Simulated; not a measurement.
K₃B₆BrO₁₀ — ⁷⁹Br nuclear quadrupole resonance

Cell: a Materials Project structure (computed, not necessarily an observed phase), atoms as given.

```cif
data_K3B6BrO10
_symmetry_space_group_name_H-M 'R3m:H'
_symmetry_Int_Tables_number 160
_cell_length_a 10.2159
_cell_length_b 10.2159
_cell_length_c 9.0591
_cell_angle_alpha 90.000
_cell_angle_beta 90.000
_cell_angle_gamma 120.000
loop_
_atom_site_label
_atom_site_type_symbol
_atom_site_symmetry_multiplicity
_atom_site_Wyckoff_symbol
_atom_site_fract_x
_atom_site_fract_y
_atom_site_fract_z
K K 9 b 0.1527 0.8473 0.7773
B4 B 9 b 0.9125 0.0875 0.4463
B7 B 9 b 0.7019 0.8510 0.3293
Br Br 3 a 0.0000 0.0000 0.9946
O11 O 9 b 0.8870 0.7740 0.5998
O12 O 3 a 0.0000 0.0000 0.4432
O15 O 18 c 0.9991 0.2320 0.3671
```

One atom of each set is listed; the run and its k-mesh use a cell of 20 atoms with edges of 6.63, 6.63, 6.63 Å.

Level of theory: DFT, LDA, plane waves and PAW, scalar-relativistic, 420 eV cutoff, Γ-centred 4×4×4 k-points, Fermi–Dirac smearing 0.02 eV.

⁷⁹Br: I = 3/2, Q = 308.7 mb (year-2017 value). Static lattice, zero field.

(1) At which frequencies do the ⁷⁹Br NQR lines lie?

(2) And for Br-81 (I = 3/2, Q = 257.9 mb) on Br?

## Answers

(1) For I = 3/2 there is one line, ν = (|C_Q|/2)(1 + η²/3)^½.

```json
{"site": "Br", "atoms": "1", "V_zz (10²¹ V/m²)": "-2.69", "C_Q (MHz)": "-20.1", "η": "0.00", "line frequencies (MHz)": "10.0"}
```

(2) C_Q scales with Q to -16.8 MHz, with lines at 8.38 MHz.

An axis of threefold or higher order runs through Br, so V_zz lies along it and η is zero.

At this cell the LDA pressure is -6 GPa, so with LDA the cell would shrink if it were relaxed. The largest force is 0.4 eV/Å, so the atoms aren't at the calculated equilibrium and relaxing them would move these values.

Timing: the run behind this (20 atoms in its input) took 51 s of wall time on one thread of Arm Neoverse V1. The command was `dft run input.yaml --threads 1 --pin off --max-ram 2560MiB --backend cpu --events-out ev --progress --plain --runs-dir out`. The host was shared with other jobs. The program was a development build.
